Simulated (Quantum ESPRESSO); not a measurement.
**NaFeO2 in Quantum ESPRESSO: the effect of magnetic state**

NaFeO2:

```
Na Fe O
1.0
     1.50937    0.87143    5.31136
    -1.50937    0.87143    5.31136
     0.00000   -1.74287    5.31136
Na Fe O
1 1 2
Direct
  0.00000 0.00000 0.00000
  0.50000 0.50000 0.50000
  0.22200 0.22200 0.22200
  0.77800 0.77800 0.77800
```

Alike in all runs:

* Program: Quantum ESPRESSO 7.5
* Task: single point
* Functional: PBEsol
* Potentials or basis: PseudoDojo 0.4.1 SR PBEsol standard
* Cutoff: 1225 eV
* Density cutoff: 4898 eV
* k mesh: 6 × 6 × 6
* Occupations: gaussian, width 0.05 eV
* Hubbard terms: Fe d U = 7 eV

```csv
magnetic state,spin,starting moments,fixed moment,pressure (GPa),largest force (eV/Å)
nm,no spin polarisation,-,-,-7.1,1.22
nm_spin,"collinear spin, zero start","[0.0, 0.0, 0.0, 0.0] μB",0 μB,-7.1,1.22
fm,"collinear spin, ferromagnetic start","[0.0, 5.0, 0.0, 0.0] μB",-,?,?
```

Task: What does the run with magnetic state fm give?

Result: Pressure 20.1 GPa; largest force 3.86 eV/Å.

Caveats: some runs use coarse meshes; forces of over 1 eV/Å show positions far from the minimum, so gaps and moduli don't describe the material at rest (some runs); an odd number of electrons without spin polarisation forces a metal (some runs); a magnetic or distorted state may lie lower (some runs); U without spin polarisation on a metal has little footing (some runs); the total moment is fixed, so each spin has its own Fermi level (some runs); a cell with one magnetic atom can't hold antiferromagnetic order, which such compounds often take (some runs).

Timing: 3 timed runs behind this (PBEsol+U single point; inputs of 4 atoms) took 51 s to 1.9 min of wall time each, on 2 MPI ranks of Arm Neoverse V2. The hosts were shared with other jobs, which can slow a run.
